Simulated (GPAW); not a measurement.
# MnRh (Pm-3m) in GPAW: convergence with plane-wave cutoff (eV)

Aim: find how far plane-wave cutoff (eV) must go before the results for MnRh settle, at RPBE. This setting moves, with any that are tied to it; all else stays.

Everything below comes from runs of GPAW 26.7.0. Logs are shortened: lines on timing, memory, paths and dates and some standing lists are left out, and cuts for length are marked. The log counts tension as positive stress, the text compression.

## (1) The structure

Symmetry: Pm-3m, No. 221, cubic system. Conventional cell: a = 3.044 Å, b = 3.044 Å, c = 3.044 Å, α = 90.00°, β = 90.00°, γ = 90.00°. Rh (site symmetry m-3m) is surrounded by 8 Mn at 2.64 Å. Mn (site symmetry m-3m) is surrounded by 8 Rh at 2.64 Å.

## (2) With plane-wave cutoff (eV) 200

The input, run.py:

```python
from ase.dft.bandgap import bandgap
from ase.io import read, write
from ase.units import GPa
from gpaw import GPAW, PW

atoms = read('POSCAR')
atoms.set_initial_magnetic_moments([0.6, 4.0])

calc = GPAW(mode=PW(200),
            xc='RPBE',
            kpts={'size': (7, 7, 7), 'gamma': True},
            occupations={'name': 'fermi-dirac', 'width': 0.05},
            nbands=28,
            convergence={'density': 1e-05, 'energy': 1e-05},
            maxiter=100,
            txt='gpaw.txt')
atoms.calc = calc
energy = atoms.get_potential_energy()
forces = atoms.get_forces()
stress = atoms.get_stress()
calc.write('gs.gpw')
write('result.traj', atoms)
print(f'Energy: {energy:.6f} eV')
print('Forces (eV/A):')
print(forces.round(4))
print('Stress (GPa):', (stress / GPa).round(3))
print('Moments:', calc.get_magnetic_moments().round(3))
print('Fermi level:', round(calc.get_fermi_level(), 4), 'eV')
print(f'Gap: {bandgap(calc)[0]:.4f} eV, direct: {bandgap(calc, direct=True)[0]:.4f} eV')
```

The input, POSCAR:

```
MnRh
1.0
    3.0440000000      0.0000000000      0.0000000000
    0.0000000000      3.0440000000      0.0000000000
    0.0000000000      0.0000000000      3.0440000000
Rh Mn
1 1
Direct
    0.5000000000      0.5000000000      0.5000000000
    0.0000000000      0.0000000000      0.0000000000
```

Potentials or basis: the program's PAW data sets (release 1.2.1) made for this functional, pw.

Launch:

```bash
$ OMP_NUM_THREADS=1 python run.py
```

gpaw.txt:

```text
__  _  _
 | _ |_)|_||  |
 |__||  | ||/\| - 26.7.0

Input parameters:
  mode=PW(ecut=200.0),
  convergence={'density': 1e-05, 'energy': 1e-05},
  kpts=MonkhorstPack(size=(7, 7, 7), gamma=True),
  maxiter=100,
  nbands=28,
  occupations=Occupations(name='fermi-dirac', width=0.05),
  xc=XC(name='RPBE')

Diagonalizing LCAO Hamiltonian
Converting LCAO to pw mode
   .------.
  /|      |
 * |      |
 | |  Rh  |
 | .------.
 |/      /
 Mn-----*

Atoms  # Å, Bohr magnetons
|   | symbol |        x |        y |        z |    initial magnetic moments |
|---|--------|----------|----------|----------|-----------------------------|
| 0 |     Rh | 1.522000 | 1.522000 | 1.522000 | ( 0.0000,  0.0000,  0.6000) |
| 1 |     Mn | 0.000000 | 0.000000 | 0.000000 | ( 0.0000,  0.0000,  4.0000) |

Unit cell  # Å
| periodic |        x |        y |        z |  lengths |    angles |
|----------|----------|----------|----------|----------|-----------|
|      yes | 3.044000 | 0.000000 | 0.000000 | 3.044000 | 90.000000 |
|      yes | 0.000000 | 3.044000 | 0.000000 | 3.044000 | 90.000000 |
|      yes | 0.000000 | 0.000000 | 3.044000 | 3.044000 | 90.000000 |

Number of symmetries: 48
Symmetry operations  # r_c * U_cc + t_c -> r_c
|    | kind |            matrix            |
|----|------|------------------------------|
|  0 |  E   |  1, 0, 0,  0, 1, 0,  0, 0, 1 |
|  1 |  σ   |  1, 0, 0,  0, 1, 0,  0, 0,-1 |
|  2 |  σ   |  1, 0, 0,  0, 0, 1,  0, 1, 0 |
|  3 |  C4  |  1, 0, 0,  0, 0, 1,  0,-1, 0 |
|  4 |  C4  |  1, 0, 0,  0, 0,-1,  0, 1, 0 |
|  5 |  σ   |  1, 0, 0,  0, 0,-1,  0,-1, 0 |
|  6 |  σ   |  1, 0, 0,  0,-1, 0,  0, 0, 1 |
|  7 |  C2  |  1, 0, 0,  0,-1, 0,  0, 0,-1 |
|  8 |  σ   |  0, 1, 0,  1, 0, 0,  0, 0, 1 |
|  9 |  C2  |  0, 1, 0,  1, 0, 0,  0, 0,-1 |
| 10 |  C3  |  0, 1, 0,  0, 0, 1,  1, 0, 0 |
| 11 |  S6  |  0, 1, 0,  0, 0, 1, -1, 0, 0 |
| 12 |  S6  |  0, 1, 0,  0, 0,-1,  1, 0, 0 |
| 13 |  C3  |  0, 1, 0,  0, 0,-1, -1, 0, 0 |
| 14 |  C4  |  0, 1, 0, -1, 0, 0,  0, 0, 1 |
| 15 |  S4  |  0, 1, 0, -1, 0, 0,  0, 0,-1 |
| 16 |  C3  |  0, 0, 1,  1, 0, 0,  0, 1, 0 |
| 17 |  S6  |  0, 0, 1,  1, 0, 0,  0,-1, 0 |
| 18 |  σ   |  0, 0, 1,  0, 1, 0,  1, 0, 0 |
| 19 |  C4  |  0, 0, 1,  0, 1, 0, -1, 0, 0 |
| 20 |  C2  |  0, 0, 1,  0,-1, 0,  1, 0, 0 |
| 21 |  S4  |  0, 0, 1,  0,-1, 0, -1, 0, 0 |
| 22 |  S6  |  0, 0, 1, -1, 0, 0,  0, 1, 0 |
| 23 |  C3  |  0, 0, 1, -1, 0, 0,  0,-1, 0 |
| 24 |  S6  |  0, 0,-1,  1, 0, 0,  0, 1, 0 |
| 25 |  C3  |  0, 0,-1,  1, 0, 0,  0,-1, 0 |
| 26 |  C4  |  0, 0,-1,  0, 1, 0,  1, 0, 0 |
| 27 |  σ   |  0, 0,-1,  0, 1, 0, -1, 0, 0 |
| 28 |  S4  |  0, 0,-1,  0,-1, 0,  1, 0, 0 |
| 29 |  C2  |  0, 0,-1,  0,-1, 0, -1, 0, 0 |
| 30 |  C3  |  0, 0,-1, -1, 0, 0,  0, 1, 0 |
| 31 |  S6  |  0, 0,-1, -1, 0, 0,  0,-1, 0 |
| 32 |  C4  |  0,-1, 0,  1, 0, 0,  0, 0, 1 |
| 33 |  S4  |  0,-1, 0,  1, 0, 0,  0, 0,-1 |
| 34 |  S6  |  0,-1, 0,  0, 0, 1,  1, 0, 0 |
| 35 |  C3  |  0,-1, 0,  0, 0, 1, -1, 0, 0 |
| 36 |  C3  |  0,-1, 0,  0, 0,-1,  1, 0, 0 |
| 37 |  S6  |  0,-1, 0,  0, 0,-1, -1, 0, 0 |
| 38 |  σ   |  0,-1, 0, -1, 0, 0,  0, 0, 1 |
| 39 |  C2  |  0,-1, 0, -1, 0, 0,  0, 0,-1 |
| 40 |  σ   | -1, 0, 0,  0, 1, 0,  0, 0, 1 |
| 41 |  C2  | -1, 0, 0,  0, 1, 0,  0, 0,-1 |
| 42 |  C2  | -1, 0, 0,  0, 0, 1,  0, 1, 0 |
[... 86 lines left out ...]
      rc: 0.38  # [Å]
      lmax: 2
    cutoffs:
      filter: 2.14  # [Å]
      core: 0.86  # [Å]
    projectors
    | kind |    occ | energy [eV] | rcut [Å] |
    |------|--------|-------------|----------|
    |   3s |  2.000 |     -85.954 |    1.275 |
    |   4s |  2.000 |      -5.040 |    1.275 |
    |   3p |  6.000 |     -54.618 |    1.281 |
    |   4p |  0.000 |      -1.367 |    1.281 |
    |   3d |  5.000 |      -6.715 |    1.138 |
    |    d |        |      20.497 |    1.138 |

    Using partial waves for Mn as LCAO basis

Reference energy: -161661.993478  # eV

eigensolver:
  PPCG
  Converge bands: occupied
  niter=2

density mixing:
  MSR1-Mixer
  Pratt-step length: 0.05
  Maximum mixing coefficient: 0.75
  Old densities: 10
  SVD Regularization: 0.005
  Good broyden scale: 1.0
  Trust region scale: 1.0
  Backstep threshold: 4.0
  History deletion threshold: 6.0
  Fourier metric: weight=20.0, sigma=0.015

occupation numbers:
  Fermi-Dirac:
    width: 0.0500  # eV

poisson solver:
  ecut: 1600.0  # eV

xc functional:
  name: RPBE with 2 nearest neighbor stencil

convergence criteria:
- Maximum integral of absolute [dens]ity change: 1e-05 electrons / valence electron
- Maximum [total energy] change in last 3 cyles: 1e-05 eV / valence electron
- Maximum integral of absolute [eigenst]ate change: 4e-08 eV^2 / valence electron
maximum number of iterations: 100

SCF iterations
|iter     | |      energy | eigst |  dens |  magmom |
|---------|-|-------------|-------|-------|---------|
|iter:   1| |  -14.839646 | -0.80 |       |  +4.6033|
|iter:   2| |  -14.836043 | -3.93 | -1.33 |  +4.5759|
|iter:   3| |  -15.015530 | -3.00 | -1.36 |  +4.2933|
|iter:   4| |  -14.960944 | -3.34 | -1.48 |  +4.3106|
|iter:   5| |  -14.927644 | -3.77 | -1.46 |  +4.1900|
|iter:   6| |  -14.949099 | -3.66 | -1.93 |  +4.0581|
|iter:   7| |  -14.950110 | -5.28 | -2.31 |  +4.0562|
|iter:   8| |  -14.950578 | -5.69 | -2.69 |  +4.0675|
|iter:   9| |  -14.950587 | -7.25 | -3.36 |  +4.0685|
|iter:  10| |  -14.950590c| -7.08 | -3.72 |  +4.0694|
|iter:  11| |  -14.950592c| -7.86c| -4.54 |  +4.0693|
|iter:  12| |  -14.950592c| -8.37c| -4.98 |  +4.0692|
|iter:  13| |  -14.950593c| -9.43c| -5.87c|  +4.0691|

Converged in 13 steps
Energy contributions relative to reference atoms: (reference = -161661.993478)

Energy contributions:
  Kinetic:           3.575002
  Coulomb:          -5.237443
  Zero:              1.092892
  External:          0.000000
  Xc:              -14.372216
  Entropy:          -0.017655
  Spinorbit:         0.000000
  ----------------------------
  Free energy:     -14.959420
  Extrapolated:    -14.950593

dipole moment: (-6.865514, -6.865514, -6.865514)  # |e|*Ang

Total magnetic moment: (0.000000, 0.000000, 4.069147)

Local magnetic moments
|        x |        y |        z |
|----------|----------|----------|
| 0.000000 | 0.000000 | 0.457732 |  # Rh   0
| 0.000000 | 0.000000 | 3.461397 |  # Mn   1

Fermi level: 9.637
Eigenvalues  # (at kpt = [0.000, 0.000, 0.000])
| band index |      eig [eV] | occ [0-1] |      eig [eV] | occ [0-1] |
|------------|---------------|-----------|---------------|-----------|
|          0 |       -71.442 |     1.000 |       -67.583 |     1.000 |
|        ... |               |           |               |           |
|          6 |       -36.692 |     1.000 |       -36.096 |     1.000 |
|          7 |         1.851 |     1.000 |         2.276 |     1.000 |
|          8 |         4.469 |     1.000 |         5.548 |     1.000 |
|          9 |         4.469 |     1.000 |         5.548 |     1.000 |
|         10 |         7.054 |     1.000 |         8.278 |     1.000 |
|         11 |         7.054 |     1.000 |         8.278 |     1.000 |
[... 8 lines left out ...]
|         20 |        18.320 |     0.000 |        18.841 |     0.000 |
|         21 |        25.428 |     0.000 |        26.587 |     0.000 |
|        ... |               |           |               |           |
|         27 |        37.067 |     0.000 |        37.254 |     0.000 |

No gap
No difference between direct/indirect transitions

Forces  # eV/Ang
|        x |        y |        z |
|----------|----------|----------|
| -0.00000 | -0.00000 | -0.00000 |  # Rh   0
|  0.00000 |  0.00000 |  0.00000 |  # Mn   1

Stress tensor  # eV/Ang^3
|        x |        y |        z |
|----------|----------|----------|
| 0.119657 | 0.000000 | 0.000000 |
| 0.000000 | 0.119657 | 0.000000 |
| 0.000000 | 0.000000 | 0.119657 |

# Writing to gs.gpw (mode='')
```

It took 16 s on 1 thread of Arm Neoverse N1, shared host; peak memory 0.12 GiB.

Results:

```yaml
Free_energy: -14.9594 eV
Pressure: -19.2 GPa
Band_gap_on_the_k_mesh: none (metal or under the smearing width)
Net_moment: 4.07 μB per cell
Site_moments: Rh +0.46; Mn +3.46 μB
```

## (3) With plane-wave cutoff (eV) 250

Changes to run.py since step 2:

```diff
@@ -8,3 +8,3 @@
 
-calc = GPAW(mode=PW(200),
+calc = GPAW(mode=PW(250),
             xc='RPBE',
```

POSCAR is that of step 2.

Potentials or basis: the program's PAW data sets (release 1.2.1) made for this functional, pw.

Launch:

```bash
$ OMP_NUM_THREADS=1 python run.py
```

It took 17 s on 1 thread of Arm Neoverse N1, shared host; peak memory 0.13 GiB.

Results:

| Property | Result |
| --- | --- |
| Free energy | -15.6623 eV |
| Pressure | -2.3 GPa |
| Band gap on the k mesh | none (metal or under the smearing width) |
| Net moment | 4.07 μB per cell |
| Site moments | Rh +0.47; Mn +3.44 μB |

## (4) With plane-wave cutoff (eV) 300

Changes to run.py since step 3:

```diff
@@ -8,3 +8,3 @@
 
-calc = GPAW(mode=PW(250),
+calc = GPAW(mode=PW(300),
             xc='RPBE',
```

POSCAR is that of step 3.

Launch:

```bash
$ OMP_NUM_THREADS=1 python run.py
```

Wall time 21 s (1 thread of Arm Neoverse N1, shared host); peak memory 0.13 GiB.

What came out:

```yaml
Free_energy: -15.9773 eV
Pressure: -1.4 GPa
Band_gap_on_the_k_mesh: none (metal or under the smearing width)
Net_moment: 4.07 μB per cell
Site_moments: Rh +0.47; Mn +3.44 μB
```

## (5) With plane-wave cutoff (eV) 350

Changes to run.py since step 4:

```diff
@@ -8,3 +8,3 @@
 
-calc = GPAW(mode=PW(300),
+calc = GPAW(mode=PW(350),
             xc='RPBE',
```

POSCAR is that of step 4.

Launch:

```bash
$ OMP_NUM_THREADS=1 python run.py
```

Wall time 23 s (1 thread of Arm Neoverse N1, shared host); peak memory 0.14 GiB.

What came out:

| Property | Result |
| --- | --- |
| Free energy | -16.1763 eV |
| Pressure | 0.5 GPa |
| Band gap on the k mesh | none (metal or under the smearing width) |
| Net moment | 4.07 μB per cell |
| Site moments | Rh +0.47; Mn +3.45 μB |

## (6) With plane-wave cutoff (eV) 400

Changes to run.py since step 5:

```diff
@@ -8,3 +8,3 @@
 
-calc = GPAW(mode=PW(350),
+calc = GPAW(mode=PW(400),
             xc='RPBE',
```

POSCAR is that of step 5.

Potentials or basis: the program's PAW data sets (release 1.2.1) made for this functional, pw.

Launch:

```bash
$ OMP_NUM_THREADS=1 python run.py
```

Run time: 26 s. Hardware: 1 thread of Arm Neoverse N1, shared host; peak memory 0.14 GiB.

Results:

* Free energy: -16.2758 eV
* Pressure: 2.5 GPa
* Band gap on the k mesh: none (metal or under the smearing width)
* Net moment: 4.07 μB per cell
* Site moments: Rh +0.47; Mn +3.45 μB

## (7) With plane-wave cutoff (eV) 500

Changes to run.py since step 6:

```diff
@@ -8,3 +8,3 @@
 
-calc = GPAW(mode=PW(400),
+calc = GPAW(mode=PW(500),
             xc='RPBE',
```

POSCAR is that of step 6.

Launch:

```bash
$ OMP_NUM_THREADS=1 python run.py
```

Run time: 29 s. Hardware: 1 thread of Arm Neoverse N1, shared host; peak memory 0.15 GiB.

Results (log left out):

```yaml
Free_energy: -16.3225 eV
Pressure: 4.2 GPa
Band_gap_on_the_k_mesh: none (metal or under the smearing width)
Net_moment: 4.07 μB per cell
Site_moments: Rh +0.47; Mn +3.45 μB
```

## (8) With plane-wave cutoff (eV) 600

Changes to run.py since step 7:

```diff
@@ -8,3 +8,3 @@
 
-calc = GPAW(mode=PW(500),
+calc = GPAW(mode=PW(600),
             xc='RPBE',
```

POSCAR is that of step 7.

Launch:

```bash
$ OMP_NUM_THREADS=1 python run.py
```

It took 46 s on 1 thread of Arm Neoverse N1, shared host; peak memory 0.16 GiB.

The run converged. Its results:

```
Free energy            : -16.3255 eV
Pressure               : 4.3 GPa
Band gap on the k mesh : none (metal or under the smearing width)
Net moment             : 4.07 μB per cell
Site moments           : Rh +0.47; Mn +3.45 μB
```

## (9) With plane-wave cutoff (eV) 800

Changes to run.py since step 8:

```diff
@@ -8,3 +8,3 @@
 
-calc = GPAW(mode=PW(600),
+calc = GPAW(mode=PW(800),
             xc='RPBE',
```

POSCAR is that of step 8.

Potentials or basis: the program's PAW data sets (release 1.2.1) made for this functional, pw.

Launch:

```bash
$ OMP_NUM_THREADS=1 python run.py
```

Wall time 47 s (1 thread of Arm Neoverse N1, shared host); peak memory 0.18 GiB.

The run converged. Its results:

| Item | Value |
| --- | --- |
| Free energy | -16.3258 eV |
| Pressure | 4.3 GPa |
| Band gap on the k mesh | none (metal or under the smearing width) |
| Net moment | 4.07 μB per cell |
| Site moments | Rh +0.47; Mn +3.45 μB |

## (10) With plane-wave cutoff (eV) 1000

Changes to run.py since step 9:

```diff
@@ -8,3 +8,3 @@
 
-calc = GPAW(mode=PW(800),
+calc = GPAW(mode=PW(1000),
             xc='RPBE',
```

POSCAR is that of step 9.

Launch:

```bash
$ OMP_NUM_THREADS=1 python run.py
```

Wall time 85 s (1 thread of Arm Neoverse N1, shared host); peak memory 0.21 GiB.

Results (log left out):

| Property | Result |
| --- | --- |
| Free energy | -16.3260 eV |
| Pressure | 4.3 GPa |
| Band gap on the k mesh | none (metal or under the smearing width) |
| Net moment | 4.07 μB per cell |
| Site moments | Rh +0.47; Mn +3.45 μB |

## (11) Result

```
plane-wave cutoff (eV)  energy less the tightest run, at zero smearing (meV/atom)  pressure (GPa)  largest site moment (μB)  SCF cycles  CPU time (s)  peak memory (GiB)
                   200                                                     683.27          -19.17                      3.46          13            16               0.12
                   250                                                     331.73           -2.28                      3.44          12            17               0.13
                   300                                                     174.32           -1.44                      3.44          12            21               0.13
                   350                                                      74.88            0.45                      3.45          13            23               0.14
                   400                                                      25.11            2.51                      3.45          13            26               0.14
                   500                                                       1.75            4.15                      3.45          13            29               0.15
                   600                                                       0.26            4.31                      3.45          13            46               0.16
                   800                                                       0.09            4.32                      3.45          13            47               0.18
                  1000                                                       0.00            4.31                      3.45          13            85               0.21
```

Against the tightest run, the energy stays within 1 meV/atom from 600 on; the pressure stays within 0.1 GPa from 600 on; the largest site moment stays within 0.02 μB from 200 on. The tightest run that finished is the yardstick and may itself not be fully converged.
